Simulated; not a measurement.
TaSe2:

```
Ta Se
1.0
     3.50985    0.00000    0.00000
    -1.75492    3.03962    0.00000
     0.00000    0.00000    6.59960
Ta Se
1 2
Direct
  0.00000 0.00000 0.00000
  0.33333 0.66667 0.24661
  0.66667 0.33333 0.75339
```

The cell is a database's computed one.

```yaml
Program: an electronic-structure code
Task: relaxation of cell and atoms
Functional: PBE
Dispersion: D4
Potentials_or_basis: built-in PAW
Cutoff: "420 eV (not typed: the program's choice for these potentials)"
k_mesh: 9 × 9 × 4
Occupations: fermi-dirac, width 0.05 eV
Spin: no spin polarisation
```

At the start: volume 23.47 Å³/atom.

**Question.** Where does the relaxation end?

**Answer.** It ends after 6 steps and the volume is 21.43 Å³/atom (-8.7 %); space group P-3m1 (No. 164, to 0.05 Å).

Step by step:
| step | energy change (eV) | largest force (eV/Å) | volume (Å³) |
| --- | --- | --- | --- |
| 1 | 0.0000 | 0.3108 | 70.41 |
| 2 | -0.0476 | 0.0670 | 66.79 |
| 3 | -0.0584 | 0.0023 | 64.29 |
| 4 | -0.0589 | 0.0324 | 64.27 |
| 5 | -0.0590 | 0.0001 | 64.28 |
| 6 | -0.0582 | 0.0002 | 64.28 |

Final structure:
```yaml
crystal:
  lattice:
    - [3.44691, 0.00000, 0.00000]
    - [-1.72346, 2.98511, 0.00000]
    - [0.00000, 0.00000, 6.24751]
  atoms:
    - { symbol: Ta, position: [0.00000, 0.00000, 0.00000] }
    - { symbol: Se, position: [0.33333, 0.66667, 0.26744] }
    - { symbol: Se, position: [0.66667, 0.33333, 0.73256] }
```

Caveat: the plane-wave basis is chosen anew once the cell has moved, so the energies of steps on either side of that aren't comparable.

The PBE+D4 cell relaxation behind this (3 atoms in its input) took 49 s on 2 threads of AMD EPYC (Zen 3), with a peak memory of 0.43 GiB. Command: `dft run input.yaml --threads 2 --pin off --max-ram 5632MiB --backend cpu --events-out ev --progress --plain --runs-dir out`. The host was shared, so the time is rough. The program was a development build.
